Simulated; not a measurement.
# YAu: how the settings move a single-point run

How sensitive is a single-point run of YAu to its settings? A reference run comes first, then one run with altered input.

Method: reference: DFT, r2SCAN, PAW with the program's default frozen-core files, scalar-relativistic.

### Step 1. The starting structure

The structure is cubic, space group Pm-3m (No. 221). The conventional cell has a = 3.559 Å, b = 3.559 Å, c = 3.559 Å, α = 90.00°, β = 90.00°, γ = 90.00°. Around Y (site symmetry m-3m) lie 8 Au at 3.08 Å. Au (site symmetry m-3m) has 8 Y at 3.08 Å in its first shell of neighbours.

Coordinates:

```
CELL_PARAMETERS angstrom
3.55900 0.00000 0.00000
0.00000 3.55900 0.00000
0.00000 0.00000 3.55900
ATOMIC_POSITIONS crystal
Y 0.50000 0.50000 0.50000
Au 0.00000 0.00000 0.00000
```

### Step 2. The reference run

File input.yaml:

```yaml
crystal:
  lattice:
    - [3.559, 0.0, 0.0]
    - [0.0, 3.559, 0.0]
    - [0.0, 0.0, 3.559]
  atoms:
    - { symbol: "Y", position: [0.5, 0.5, 0.5] }
    - { symbol: Au, position: [0.0, 0.0, 0.0] }
kpoints:
  mp_grid: { grid: [10, 10, 10] }
  band_path:
    path:
      - [0.0, 0.0, 0.0]
      - [0.0, 0.5, 0.0]
      - [0.5, 0.5, 0.0]
      - [0.0, 0.0, 0.0]
      - [0.5, 0.5, 0.5]
      - [0.0, 0.5, 0.0]
      - [0.5, 0.5, 0.5]
      - [0.5, 0.5, 0.0]
    npoints: 5
scf:
  occupations: { method: fermi_dirac, width: 0.05 }
hamiltonian:
  xc: r2scan
  pseudopotentials: { kind: paw }
output:
  forces: true
  stress: true
  eigenvalues: true
  efg: { contact_densities: true }
```

Command:

```bash
$ dft run input.yaml --threads 1 --pin off --max-ram 2048MiB --backend cpu --events-out ev --progress --plain --runs-dir out
```

### Step 3. Changing settings: mp_grid.shift [0.5, 0.5, 0.5]

Changes to input.yaml since step 2:

```diff
@@ -9,3 +9,3 @@
 kpoints:
-  mp_grid: { grid: [10, 10, 10] }
+  mp_grid: { grid: [10, 10, 10], shift: [0.5, 0.5, 0.5] }
   band_path:
```

Before running it: what results should come out? Wanted: for each run, ending; energy change; pressure; gap; force.

As calculated:

```tsv
run	ending	energy change	pressure (GPa)	gap (eV)	force (eV/Å)	cycles	time
reference	converged	0	2.4	0.00	0.00	7	12 s
1: mp_grid.shift [0.5, 0.5, 0.5]	converged	-6.9 meV/atom	2.2	0.00	0.00	7	10 s
```

Residual by cycle in the longest SCF loop of each run; runs are numbered as in the table. The quantity is the density residual dr2, in eV.

```tsv
cycle	reference	run 1
1	0.106	0.104
2	0.0116	0.0281
3	0.00339	0.00374
4	1.1e-4	1.7e-4
5	5.0e-6	5.6e-6
6	5.2e-7	6.2e-7
7	1.8e-8	4.1e-8
```

What this shows: Changing the k-point mesh moves the energy by -6.9 meV/atom. Sampling errors of the energy have no fixed sign.

Of two timed runs behind this (inputs of 2 atoms), the shorter needed 10 s of wall time and the longer 12 s, on one thread of Arm Neoverse V1. The hosts were shared, so the times are rough. The program was a development build.
